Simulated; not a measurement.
Bicrystals of relaxed bulk Rh (Fm-3m, 14.05 Å³/atom, gap on the mesh 0.00 eV): one grain is mirrored in the boundary plane and shifted (fractions of the plane's cell), where said the two species change places in it, close atoms are joined, tilt boundaries are opened by 0.15 Å, then atoms and the cell's height are relaxed. Energies are the mean of the cell's two boundaries over the bulk on a matched mesh; other shifts may lie lower.

Computed with DFT PBE, scalar-relativistic, plane waves, PAW.

Settings: cutoff 420 eV, Γ-centred mesh 12×12×2 on the computed 12-atom cell, Gaussian smearing of 0.10 eV; no spin polarisation.

Start (Σ3 (111), mirror on a plane, shift [0, 0]):

```
Rh
1.0
     2.70820    0.00000    0.00000
    -1.35410    2.34537    0.00000
     0.00000    0.00000   26.53487
Rh
12
Direct
  0.00000 0.00000 0.00000
  0.33333 0.66667 0.08333
  0.66667 0.33333 0.16667
  0.00000 0.00000 0.25000
  0.33333 0.66667 0.33333
  0.66667 0.33333 0.41667
  0.33333 0.66667 0.91667
  0.66667 0.33333 0.83333
  0.00000 0.00000 0.75000
  0.33333 0.66667 0.66667
  0.66667 0.33333 0.58333
  0.00000 0.00000 0.50000
```

Problem. Relax it.

Solution. The free energy falls by 0 meV/atom.

| Property | Result |
| --- | --- |
| boundary energy (mJ/m²) | 88 |
| boundary energy on a denser mesh (mJ/m²) | 99 |
| excess width (Å) | 0.01 |
| gap on the mesh (eV) | 0 |
| denser mesh | 21×21×4 |

Relaxed structure:
```yaml
crystal:
  lattice:
    - [2.70820, 0.00000, 0.00000]
    - [-1.35410, 2.34537, 0.00000]
    - [0.00000, 0.00000, 26.54590]
  atoms:
    - { symbol: Rh, position: [0.00000, 0.00000, 0.00000] }
    - { symbol: Rh, position: [0.33333, 0.66667, 0.08356] }
    - { symbol: Rh, position: [0.66667, 0.33333, 0.16662] }
    - { symbol: Rh, position: [0.00000, 0.00000, 0.25000] }
    - { symbol: Rh, position: [0.33333, 0.66667, 0.33338] }
    - { symbol: Rh, position: [0.66667, 0.33333, 0.41644] }
    - { symbol: Rh, position: [0.33333, 0.66667, 0.91644] }
    - { symbol: Rh, position: [0.66667, 0.33333, 0.83338] }
    - { symbol: Rh, position: [0.00000, 0.00000, 0.75000] }
    - { symbol: Rh, position: [0.33333, 0.66667, 0.66662] }
    - { symbol: Rh, position: [0.66667, 0.33333, 0.58356] }
    - { symbol: Rh, position: [0.00000, 0.00000, 0.50000] }
```

Small energy differences in metals hang on the k mesh (about 10 mJ/m² or 1 to 2 meV/atom on the mesh of the relaxation).

It took 29 s on 2 threads of AMD EPYC 9R45 96-Core Processor (Zen 5) (shared host), peak memory 0.95 GiB.